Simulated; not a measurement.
Input of a run:

input.yaml

```yaml
crystal:
  lattice:
    - [8.27706003, 0.0, 0.0]
    - [0.0, 4.40433797, 2.4810154021]
    - [0.0, -4.40433797, 2.4810154021]
  atoms:
    - { symbol: Si, position: [0.06267094, 0.65976343, 0.33132652] }
    - { symbol: Si, position: [0.56267094, 0.33132652, 0.65976343] }
    - { symbol: Si, position: [0.43732906, 0.65976343, 0.33132652] }
    - { symbol: Si, position: [0.93732906, 0.33132652, 0.65976343] }
    - { symbol: O, position: [0.95668027, 0.96807212, 0.53467447] }
    - { symbol: O, position: [0.5, 0.39658322, 0.39658322] }
    - { symbol: O, position: [0.04331973, 0.53467447, 0.96807212] }
    - { symbol: O, position: [0.75, 0.42638748, 0.73876801] }
    - { symbol: O, position: [0.45668027, 0.53467447, 0.96807212] }
    - { symbol: O, position: [0.25, 0.73876801, 0.42638748] }
    - { symbol: O, position: [0.54331973, 0.96807212, 0.53467447] }
    - { symbol: O, position: [0.0, 0.39658322, 0.39658322] }
hamiltonian:
  xc: blyp
  pseudopotentials: { kind: paw }
kpoints:
  mp_grid: { grid: [4, 6, 6] }
scf:
  occupations: { method: fermi_dirac, width: 0.05 }
output:
  forces: true
  stress: true
  eigenvalues: true
relax:
  f_tol: 0.01
  max_steps: 40
  cell: { stress_tol: 0.05 }
```

Potentials or basis: built-in PAW.

Launch:

```console
$ dft run input.yaml --threads 4 --pin off --max-ram 11264MiB --backend cpu --events-out ev --progress --plain --runs-dir out
```

(1) What does it give for the band gap on the k mesh?

(2) Predict the relaxed volume.

Results:

(1) 5.54 eV, direct.

(2) 16.22 Å³/atom.

Caveat: the plane-wave basis is chosen anew once the cell has moved, so the energies of steps on either side of that aren't comparable; the pressure holds a Pulay correction of +0.6 GPa for the finite cutoff; the PAW data sets come from PBE, with cores solved anew for the run's functional, which leaves a small shift of forces and pressure.

The BLYP cell relaxation behind this (12 atoms in its input) took 87 s on 4 threads of Arm Neoverse V1, with a peak memory of 0.63 GiB. The host was shared with other jobs. The program was a development build.
